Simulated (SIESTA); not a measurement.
FeSb2: band structure with BLYP

The system is FeSb2.

```
Sb Fe
1.0
     5.82300    0.00000    0.00000
     0.00000    6.52300    0.00000
     0.00000    0.00000    3.19400
Sb Fe
4 2
Direct
  0.31180 0.14370 0.50000
  0.68820 0.85630 0.50000
  0.81180 0.35630 0.00000
  0.18820 0.64370 0.00000
  0.50000 0.50000 0.50000
  0.00000 0.00000 0.00000
```

```yaml
Program: SIESTA 5.4.2
Task: band structure
Functional: BLYP
Potentials_or_basis: PseudoDojo 0.4 standard (PBE files)
Basis: DZP (energy shift 0.003 Ry; two zetas on semicore shells)
Grid_cutoff: 800 Ry
Energy_shift: 0.003 Ry
k_mesh: 5 × 4 × 8
Occupations: fermi-dirac, width 0.05 eV
Spin: collinear spin, ferromagnetic start
Starting_moments: "[0.0, 0.0, 0.0, 0.0, 3.0, 3.0] μB"
```

| Item | Value |
| --- | --- |
| Pressure | 10.7 GPa |
| Largest force | 0.287 eV/Å |
| Band gap on the k mesh | none (metal or under the smearing width) |
| Net moment | 1.72 μB per cell |
| Site moments | Sb -0.13; Fe +1.12 μB |

Forces on the atoms (eV/Å):
```
Sb  -0.287  0.001  0.000
Sb   0.287 -0.001  0.000
Sb  -0.287 -0.001  0.000
Sb   0.287  0.001  0.000
Fe   0.000  0.000  0.000
Fe   0.000  0.000  0.000
```

Stress tensor (GPa, compression positive):
```
 9.39  0.00  0.00
 0.00 10.55  0.00
 0.00  0.00 12.04
```

Levels at the corners of the path, in eV from the Fermi level:
Spin up:
| point | band 43 | band 44 | band 45 | band 46 | band 47 | band 48 | band 49 | band 50 |
| --- | --- | --- | --- | --- | --- | --- | --- | --- |
| Γ | -1.17 | -1.00 | -0.99 | -0.93 | 0.57 | 2.10 | 3.81 | 3.96 |
| X | -1.37 | -1.37 | -0.96 | -0.96 | -0.46 | -0.46 | 1.10 | 1.10 |
| S | -1.39 | -1.39 | -1.02 | -1.02 | -0.36 | -0.36 | 0.78 | 0.78 |
| Y | -1.05 | -1.05 | -0.88 | -0.88 | 2.52 | 2.52 | 3.07 | 3.07 |
| Γ | -1.17 | -1.00 | -0.99 | -0.93 | 0.57 | 2.10 | 3.81 | 3.96 |
| Z | -1.06 | -1.06 | -0.80 | -0.80 | 1.80 | 1.80 | 2.38 | 2.38 |
| U | -1.46 | -1.46 | -0.57 | -0.57 | -0.55 | -0.55 | 0.17 | 0.17 |
| R | -1.41 | -1.41 | -0.52 | -0.52 | -0.19 | -0.19 | 1.90 | 1.90 |
| T | -1.04 | -1.04 | -0.99 | -0.99 | 0.45 | 0.45 | 3.03 | 3.03 |
| Z | -1.06 | -1.06 | -0.80 | -0.80 | 1.80 | 1.80 | 2.38 | 2.38 |
| Y | -1.05 | -1.05 | -0.88 | -0.88 | 2.52 | 2.52 | 3.07 | 3.07 |
| T | -1.04 | -1.04 | -0.99 | -0.99 | 0.45 | 0.45 | 3.03 | 3.03 |
| U | -1.46 | -1.46 | -0.57 | -0.57 | -0.55 | -0.55 | 0.17 | 0.17 |
| X | -1.37 | -1.37 | -0.96 | -0.96 | -0.46 | -0.46 | 1.10 | 1.10 |
| S | -1.39 | -1.39 | -1.02 | -1.02 | -0.36 | -0.36 | 0.78 | 0.78 |
| R | -1.41 | -1.41 | -0.52 | -0.52 | -0.19 | -0.19 | 1.90 | 1.90 |
Spin down:
| point | band 41 | band 42 | band 43 | band 44 | band 45 | band 46 | band 47 | band 48 | band 49 | band 50 |
| --- | --- | --- | --- | --- | --- | --- | --- | --- | --- | --- |
| Γ | -0.70 | -0.57 | -0.23 | 0.03 | 0.10 | 0.13 | 1.26 | 2.06 | 3.75 | 4.24 |
| X | -1.98 | -1.98 | -0.68 | -0.68 | -0.07 | -0.07 | 0.95 | 0.95 | 1.56 | 1.56 |
| S | -1.95 | -1.95 | -0.54 | -0.54 | -0.13 | -0.13 | 1.09 | 1.09 | 1.48 | 1.48 |
| Y | -0.59 | -0.59 | -0.29 | -0.29 | 0.01 | 0.01 | 2.69 | 2.69 | 3.39 | 3.39 |
| Γ | -0.70 | -0.57 | -0.23 | 0.03 | 0.10 | 0.13 | 1.26 | 2.06 | 3.75 | 4.24 |
| Z | -0.61 | -0.61 | -0.02 | -0.02 | 0.01 | 0.01 | 2.12 | 2.12 | 2.60 | 2.60 |
| U | -0.96 | -0.96 | -0.65 | -0.65 | -0.61 | -0.61 | 0.85 | 0.85 | 0.99 | 0.99 |
| R | -0.88 | -0.88 | -0.60 | -0.60 | 0.10 | 0.10 | 0.94 | 0.94 | 2.19 | 2.19 |
| T | -0.88 | -0.88 | -0.74 | -0.74 | 0.07 | 0.07 | 1.25 | 1.25 | 3.36 | 3.36 |
| Z | -0.61 | -0.61 | -0.02 | -0.02 | 0.01 | 0.01 | 2.12 | 2.12 | 2.60 | 2.60 |
| Y | -0.59 | -0.59 | -0.29 | -0.29 | 0.01 | 0.01 | 2.69 | 2.69 | 3.39 | 3.39 |
| T | -0.88 | -0.88 | -0.74 | -0.74 | 0.07 | 0.07 | 1.25 | 1.25 | 3.36 | 3.36 |
| U | -0.96 | -0.96 | -0.65 | -0.65 | -0.61 | -0.61 | 0.85 | 0.85 | 0.99 | 0.99 |
| X | -1.98 | -1.98 | -0.68 | -0.68 | -0.07 | -0.07 | 0.95 | 0.95 | 1.56 | 1.56 |
| S | -1.95 | -1.95 | -0.54 | -0.54 | -0.13 | -0.13 | 1.09 | 1.09 | 1.48 | 1.48 |
| R | -0.88 | -0.88 | -0.60 | -0.60 | 0.10 | 0.10 | 0.94 | 0.94 | 2.19 | 2.19 |

Run time: 7.4 min on 1 thread of Intel(R) Xeon(R) 6975P-C (Granite Rapids), on a shared host, peak memory 0.78 GiB.

Caveat: short orbitals over semicore shells can move pressures by several GPa; the potentials were made for another functional, which shifts forces and pressure; spin-orbit coupling is left out, which moves the levels of the heavy elements; the basis of atomic orbitals isn't converged, which shifts pressures, moduli and gaps; only a ferromagnetic start was run, and an antiferromagnetic order may lie lower in energy.
